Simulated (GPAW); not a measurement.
The system is TaS2.

```
Ta S
1.0
     3.35000    0.00000    0.00000
    -1.67500    2.90119    0.00000
     0.00000    0.00000    5.86000
Ta S
1 2
Direct
  0.00000 0.00000 0.00000
  0.66667 0.33333 0.75000
  0.33333 0.66667 0.25000
```

* Program: GPAW 26.7.0
* Task: relaxation of cell and atoms
* Functional: OLYP
* Dispersion: D3(BJ)
* Potentials or basis: PAW data sets generated in the run's folder for this functional
* Cutoff: 600 eV
* Basis: pw
* k mesh: 7 × 7 × 4
* Occupations: fermi-dirac, width 0.05 eV
* Spin: no spin polarisation

At the start: pressure -2.2 GPa; volume 18.98 Å³/atom.

Where does the relaxation end?

Over 8 steps the energy falls by 100.5 meV/atom and the volume is 16.07 Å³/atom (-15.4 %); space group P-3m1 (No. 164, to 0.05 Å).

The path:
```csv
step,energy change (eV),largest force (eV/Å),pressure (GPa),volume (Å³)
1,0.0000,0.9025,-2.22,56.95
2,-0.0279,0.7388,-2.98,56.74
3,-0.1513,0.3824,-7.04,54.23
4,-0.1784,0.3319,-5.97,53.31
5,-0.2375,0.2392,1.24,49.62
6,-0.2442,0.2152,0.84,49.69
7,-0.3002,0.0645,-1.15,48.66
8,-0.3014,0.0223,-0.27,48.21
```

Final structure:
```
CELL_PARAMETERS angstrom
3.21501 0.00000 0.00000
-1.60750 2.78428 0.00000
0.00000 0.00000 5.38579
ATOMIC_POSITIONS crystal
Ta 0.00000 0.00000 0.00000
S 0.66667 0.33333 0.71025
S 0.33333 0.66667 0.28975
```

Caveat: the real-space grid changes only in steps as the cell moves; the volume moved by over 15 % at a fixed basis, so the end points are rough; the volume moved by -15 % from the deposited cell, more than functionals usually miss.

Time and hardware: the OLYP+D3(BJ) cell relaxation behind this (3 atoms in its input) took 2.3 min on one thread of Arm Neoverse V1. The host was shared with other jobs, which can slow a run.
